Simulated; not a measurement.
CuO:

```
Cu O
1.0
     1.99097   -2.15355    0.00000
     1.99097    2.15355    0.00000
     0.00000    0.00000    5.15593
Cu O
2 2
Direct
  0.50000 0.00000 0.00000
  0.00000 0.50000 0.50000
  0.50000 0.50000 0.25000
  0.50000 0.50000 0.75000
```

Measurements of this composition are mostly on another form, of space group No. 15.

```yaml
Program: an electronic-structure code
Task: single point
Functional: PBEsol
Potentials_or_basis: all-electron LAPW, scalar-relativistic
Cutoff: 439 eV (chosen from the basis error)
Basis_error_allowed: 0.001 eV/atom
k_mesh: 9 × 9 × 5
Occupations: fermi-dirac, width 0.05 eV
Spin: no spin polarisation
```

On this cell: pressure -6.0 GPa; largest force under 0.003 eV/Å; band gap on the k mesh none (metal or under the smearing width).

The same run follows on a disturbed copy (atoms moved at random, drawn with an rms of 0.05 Å):

```
CELL_PARAMETERS angstrom
1.99097 -2.15355 0.00000
1.99097 2.15355 0.00000
0.00000 0.00000 5.15593
ATOMIC_POSITIONS crystal
Cu 0.50139 0.99208 0.99690
Cu 0.99817 0.48870 0.49358
O 0.49427 0.50718 0.25213
O 0.50850 0.50044 0.74135
```

Question: What changes?

Answer: The energy (extrapolated to zero smearing) moves by +7.2 meV/atom; pressure -5.8 GPa; largest force 0.608 eV/Å; band gap on the k mesh none (metal or under the smearing width).

Forces on the atoms (eV/Å):
```
Cu   0.269  0.290 -0.089
Cu   0.204  0.089  0.246
O   -0.180 -0.302 -0.496
O   -0.293 -0.077  0.339
```

Stress tensor (GPa, compression positive):
```
-4.32 -0.79 -0.78
-0.79 -5.89  0.34
-0.78  0.34 -7.17
```

Caveats: the run has no spin polarisation; semilocal functionals often make such compounds metallic where correlation or magnetic order opens a gap, which also shifts bond lengths.

Cost: of two timed runs behind this (PBEsol single point; inputs of 4 atoms), the shorter took 30 s of wall time and the longer 2.5 min, on 2 threads of Intel Xeon Platinum 8259CL (Skylake/Cascade Lake). Launch command: `dft run input.yaml --threads 2 --pin off --max-ram 8192MiB --backend cpu --events-out ev --progress --plain --runs-dir out`. The hosts were shared with other jobs. The program was a development build.
